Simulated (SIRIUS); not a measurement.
The system is CdI2.

```
I Cd
1.0
     4.24400    0.00000    0.00000
    -2.12200    3.67541    0.00000
     0.00000    0.00000    6.85900
I Cd
2 1
Direct
  0.66667 0.33333 0.75080
  0.33333 0.66667 0.24920
  0.00000 0.00000 0.00000
```

Base run:

* Program: SIRIUS 7.12.0
* Functional: LDA
* Potentials or basis: all-electron FP-LAPW
* Cutoff: 149 eV
* Basis: apw+lo standard
* k mesh: 7 × 7 × 4
* Occupations: fermi-dirac, width 0.05 eV
* Spin: no spin polarisation

Its results: band gap on the k mesh 2.21 eV, indirect (least direct gap 2.36 eV); largest force 0.227 eV/Å.

**Question.** The run is repeated on the same cell with these changes: functional from LDA to PBEsol. What comes out?

**Answer.** Band gap on the k mesh 2.34 eV, indirect (least direct gap 2.51 eV); largest force 0.101 eV/Å.

Caveats: spin-orbit coupling is left out, which moves the levels of the heavy elements.

Wall-clock times with 3 atoms in the input: LDA band structure, 2.7 min; PBEsol band structure, 2.8 min. They ran on one thread of Arm Neoverse V2. This isn't a like-for-like benchmark. The hosts were shared, so the times are rough.
